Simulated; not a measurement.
# EuAl2Si2 (P-3m1): equation of state

One table from this session's results is given with a row withheld; the runs are named, their logs left out.

Method: DFT PBE+U (U_eff = 6 eV on Eu 4f), scalar-relativistic, plane waves, PAW.

1 further run of the same task is left out (set aside as unsound or not needed). Runs told in other sessions of the task aren't counted.

**The system as given**

The structure is trigonal, space group P-3m1 (No. 164). The conventional cell has a = 4.200 Å, b = 4.200 Å, c = 7.221 Å, α = 90.00°, β = 90.00°, γ = 120.00°. Eu (site symmetry -3m) has 6 Si at 3.11 Å in its first shell of neighbours. Al (site symmetry 3m) is surrounded by 4 Si at 2.53 to 2.60 Å. Si (site symmetry 3m) is surrounded by 4 Al at 2.53 to 2.60 Å and 3 Eu at 3.11 Å.

Coordinates:

```
Eu Al Si
1.0
     4.19959    0.00000    0.00000
    -2.09980    3.63695    0.00000
     0.00000    0.00000    7.22132
Eu Al Si
1 2 2
Direct
  0.00000 0.00000 0.00000
  0.33333 0.66667 0.63015
  0.66667 0.33333 0.36985
  0.33333 0.66667 0.27038
  0.66667 0.33333 0.72962
```

This cell comes from an earlier session at PBE+U (U_eff = 6 eV on Eu 4f): 22.059 Å³/atom at -0.01 GPa, on a 8×8×4 mesh.

Volume factors to run: 0.980, 1.020, 0.960, 1.040, 1.070, 1.100, 0.945.

The first run:

input.yaml

```yaml
crystal:
  lattice:
    - [4.1714050205, 0.0, 0.0]
    - [-2.0857025103, 3.6125427172, 0.0]
    - [0.0, 0.0, 7.172848732]
  atoms:
    - { symbol: Eu, position: [0.0, 0.0, 0.0], spin: 7.57 }
    - { symbol: Al, position: [0.3333333333, 0.6666666667, 0.6301512074] }
    - { symbol: Al, position: [0.6666666667, 0.3333333333, 0.3698487926] }
    - { symbol: Si, position: [0.3333333333, 0.6666666667, 0.2703848984] }
    - { symbol: Si, position: [0.6666666667, 0.3333333333, 0.7296151016] }
basis:
  ecutwfc: 420
  ecutrho_ratio: 4
kpoints:
  mp_grid: { grid: [8, 8, 4] }
hamiltonian:
  xc: pbe
  hubbard:
    sites:
      - { species: Eu, l: f, u_eff: 6.0, starting_ns: start.occupation_matrices }
    ns_hold: { iters: 6 }
scf:
  occupations: { method: gaussian, width: 0.05 }
  lower_state_search: "off"
output:
  forces: true
  stress: true
  eigenvalues: true
  populations: true
magnetization:
  spin_polarized: true
relax:
  f_tol: 0.01
  max_steps: 40
  cell: { stress_tol: 0.1, fix: [volume] }
```

The open shells start from the occupation matrices of the run at the neighbouring geometry (file start.occupation_matrices).

The run is started by

```bash
> dft run input.yaml --threads 4 --pin off --max-ram 7168MiB --backend cpu --events-out ev --progress --plain --runs-dir out
```

Steps of the session up to this table: Scaling the volume by 0.980; At 1.020 of the relaxed volume; Volume × 0.960; Scaling the volume by 1.040; Scaling the volume by 1.070; Scaling the volume by 1.100; Scaling the volume by 0.945.

One of the session's tables, all rows but one given; the rest of the session is left out.

It belongs to the step «The fit». 

```
volume (Å³/atom)  energy (meV/atom)  pressure (GPa)  moment of atom 1 (μB)
          20.846              13.15            3.65                   6.85
          21.177               6.75            2.56                   6.86
          21.618                  ?               ?                      ?
          22.059               0.00           -0.01                   6.88
          22.500               1.51           -1.07                   6.89
          22.942               5.86           -2.06                   6.90
          23.603              17.20           -3.39                   6.91
          24.265              33.62           -4.53                   6.92
```

Q: Estimate the row for volume (Å³/atom) = 21.618 from the others.

Worked estimate for «energy (meV/atom)». A straight line through the neighbours (21.177, 6.75) and (22.059, 0.00) gives 6.75 + (0.00 − 6.75) × (21.618 − 21.177) / (22.059 − 21.177) = 3.38; a parabola fitted to 4 rows on both sides gives 1.66.

The run gave: energy (meV/atom): 1.61; pressure (GPa): 1.20; moment of atom 1 (μB): 6.87. In «energy (meV/atom)» the line misses by +1.77 and the parabola by +0.05.

To keep in mind: Warnings in the runs' records: filled band counts differ across k points, stability check not made.

Cost: 8 of the runs behind this (inputs of 5 atoms) took 14 to 29 s of wall time each (median 18 s), on 4 threads of Arm Neoverse V2. The hosts were shared with other jobs. The program was a development build.
